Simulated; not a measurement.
A calculation with the unnamed code. Plane-wave DFT: natural occupations of the f shells on orthogonalised atomic orbitals at the end of the run, rising, by spin; atoms or cell relaxed as the task says.

```
cell
1.0
     4.1699   -4.1699    0.0000
     0.0000   -4.1699   -4.1699
     4.1699    0.0000   -4.1699
Zn Er Ga O
2 1 3 8
Direct
  0.5000 0.5000 0.5000
  0.7500 0.7500 0.7500
  0.1250 0.1250 0.6250
  0.6250 0.1250 0.1250
  0.1250 0.1250 0.1250
  0.1250 0.6250 0.1250
  0.3411 0.8863 0.8863
  0.3637 0.3637 0.9089
  0.3637 0.9089 0.3637
  0.3637 0.3637 0.3637
  0.8863 0.3411 0.8863
  0.8863 0.8863 0.8863
  0.9089 0.3637 0.3637
  0.8863 0.8863 0.3411
```

Starting moments (μB): Er 3; others 0.

- cell charge: 0 e
- spin: collinear
- scf start: searched state
- lower state search: off
- functional: PBEsol
- wave cutoff: 420 eV
- k mesh: 2, 2, 2
- k shift: 0, 0, 0 mesh steps
- gaussian smearing: 0.02 eV
- task: relax atoms

```json
{"hubbard element": "Er", "hubbard shell": "f", "hubbard u eff (eV)": "3"}
```

Results:

```csv
shell atom,shell element,shell spin,shell occupation 1 (e),shell occupation 2 (e),shell occupation 3 (e),shell occupation 4 (e),shell occupation 5 (e),shell occupation 6 (e),shell occupation 7 (e)
3,Er,up,1,1,1,1,1,1,1
3,Er,down,0.01,0.05,0.05,1,1,1,1
```

Caveats: open f or d shells may hold a state above the lowest; the supercell is small; a known weakness of the program can leave open 4f or 5f shells on a higher state.

Time and hardware: 5 timed runs behind this took 0.6 to 59 s of wall time each (median 8.5 s), on 8 threads of Arm Neoverse V2. Among them: PBEsol single point (14 atoms), 0.6 s; PBEsol+U relaxation (14 atoms), 8.5 s; PBEsol cell relaxation (14 atoms), 8.9 s; PBEsol phonon run, 59 s. The times give a sense of scale, and aren't a controlled comparison. The hosts were shared, and the program was a development build.
